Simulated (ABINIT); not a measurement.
Crystal: TlBr.

```
CELL_PARAMETERS angstrom
3.98000 0.00000 0.00000
0.00000 3.98000 0.00000
0.00000 0.00000 3.98000
ATOMIC_POSITIONS crystal
Tl 0.00000 0.00000 0.00000
Br 0.50000 0.50000 0.50000
```

Base run:

| Quantity | Value |
| --- | --- |
| Program | ABINIT 10.8.3 (patched build) |
| Functional | PBEsol |
| Potentials or basis | JTH PAW PBE v2.0 |
| Cutoff | 463 eV |
| k mesh | 6 × 6 × 6 |
| Occupations | fermi-dirac, width 0.05 eV |
| Spin | no spin polarisation |

Its results: band gap on the k mesh 1.73 eV, direct.

Task: The run is repeated on the same cell with these changes: k mesh from 6 × 6 × 6 to 3 × 3 × 3. What comes out?

Result: Band gap on the k mesh 3.56 eV, direct.

Caveats: some runs use coarse meshes; spin-orbit coupling is left out, which as a rule narrows the gap of such compounds by several tenths of an eV; an odd mesh through Γ misses points on the zone boundary, where band edges often lie (some runs).

Run times: of two timed runs behind this (PBEsol single point; inputs of 2 atoms), the shorter took 10 s of wall time and the longer 20 s, on one thread of Arm Neoverse V1. Launch command: `abinit run.abi > log 2>&1`. The hosts were shared, so the times are rough.
